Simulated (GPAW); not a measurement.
Runs of GPAW 26.7.0 on HfC. Symmetry: Fm-3m, No. 225, cubic system. The conventional cell has a = 4.650 Å, b = 4.650 Å, c = 4.650 Å, α = 90.00°, β = 90.00°, γ = 90.00°. Hf (site symmetry m-3m) is surrounded by 6 C at 2.33 Å. C (site symmetry m-3m) has 6 Hf at 2.33 Å as nearest neighbours. 

| task | level | potentials or basis | spin | cell | k mesh | cutoff (eV) | smearing | maxiter | optimizer | fmax | max steps | convergence | mesh quality | gap on the mesh (eV) | pressure (GPa) | relaxed volume (Å³/atom) |
| --- | --- | --- | --- | --- | --- | --- | --- | --- | --- | --- | --- | --- | --- | --- | --- | --- |
| relaxation of cell and atoms | LDA | the program's PAW data sets (release 1.2.1) made for this functional, pw | off | relaxed | 10 × 10 × 10 | 800 | fermi-dirac 0.05 eV | 150 | FIRE | 0.02 eV/Å | 100 | density=1e-05 forces=0.0001 | not flagged | none | 0.2 | (b) |
| band structure | LDA | the program's PAW data sets (release 1.2.1) made for this functional, pw | off | as given | 10 × 10 × 10 | 800 | fermi-dirac 0.05 eV | 150 | - | - | - | - | not flagged | - | -11.3 | - |
| band structure | PBEsol | PAW data sets generated in the run's folder for this functional, pw | off | as given | 10 × 10 × 10 | 800 | fermi-dirac 0.05 eV | 150 | - | - | - | - | not flagged | - | -5.3 | - |
| relaxation of cell and atoms | PBE | GPAW PAW data sets (gpaw-data 1.2.1), pw | off | relaxed to 10 GPa | 10 × 10 × 10 | 800 | fermi-dirac 0.05 eV | 150 | LBFGS | 0.02 eV/Å | 40 | density=1e-05 forces=0.0001 | not flagged | none | 10.2 | - |
| band structure | PBEsol | PAW data sets generated in the run's folder for this functional, pw | SOC, no magnetisation | as given | 7 × 7 × 7 | 800 | fermi-dirac 0.05 eV | 150 | - | - | - | - | not flagged | - | -5.3 | - |
| band structure | revPBE | the program's PAW data sets (release 1.2.1) made for this functional, pw | off | as given | 10 × 10 × 10 | 800 | fermi-dirac 0.05 eV | 150 | - | - | - | - | not flagged | - | 4.5 | - |
| relaxation of cell and atoms | RPBE | the program's PAW data sets (release 1.2.1) made for this functional, pw | off | relaxed | 10 × 10 × 10 | 800 | fermi-dirac 0.05 eV | 150 | BFGS | 0.05 eV/Å | 60 | density=1e-05 forces=0.0001 | not flagged | none | 0.1 | (a) |
| band structure | PBE | GPAW PAW data sets (gpaw-data 1.2.1), pw | SOC, no magnetisation | as given | 7 × 7 × 7 | 800 | fermi-dirac 0.05 eV | 150 | - | - | - | - | not flagged | - | 1.4 | - |
| single point | PBE0 | GPAW PAW data sets (gpaw-data 1.2.1), pw | off | as given | 4 × 4 × 4 | 600 | fermi-dirac 0.05 eV | 60 | - | - | - | - | coarse | none | - | - |
| single point | PBE | GPAW PAW data sets (gpaw-data 1.2.1), pw | off | as given | 10 × 10 × 10 | 800 | gaussian 0.011 eV | 150 | - | - | - | - | not flagged | none | 1.3 | - |
| band structure | RPBE | the program's PAW data sets (release 1.2.1) made for this functional, pw | off | as given | 10 × 10 × 10 | 800 | fermi-dirac 0.05 eV | 150 | - | - | - | - | not flagged | - | 5.7 | - |
| band structure | PBE | GPAW PAW data sets (gpaw-data 1.2.1), pw | off | as given | 10 × 10 × 10 | 800 | fermi-dirac 0.05 eV | 150 | - | - | - | - | not flagged | - | 1.3 | - |

Q: Fill in the values left out.

A: (a) 12.87; (b) 11.99.

Caveats: some runs use coarse meshes; spin-orbit coupling is left out, which moves the levels of the heavy elements (some runs); the real-space grid changes only in steps as the cell moves (some runs); spin-orbit coupling was added after a scalar SCF, so levels and gaps hold it while energy, forces, pressure and moments don't (some runs); this program's spin-orbit splittings come out too wide for heavy elements (some runs); exact exchange converges slowly with the k mesh, and this mesh is small (some runs); the PAW data sets were made with another functional, which shifts forces and pressure a little (some runs).

A k mesh can miss the band edges, and rows without SOC leave out spin-orbit coupling on Hf.

A gap of «none» marks a metal or a gap under the smearing width.

Run times: 12 timed runs behind this (inputs of 2 atoms) took 27 s to 5.3 min of wall time each (median 51 s), on 1 to 4 threads or MPI ranks of Arm Neoverse V1. Among them: PBE single point, 27 s on one thread; RPBE band structure, 46 s on one thread; PBEsol band structure (2 runs), 43 to 50 s each on one thread; revPBE band structure, 53 s on one thread; PBE cell relaxation, 71 s on one thread; PBE0 single point, 5.3 min on 4 MPI ranks. Each time covers all that its run computed. The hosts were shared with other jobs, which can slow a run.
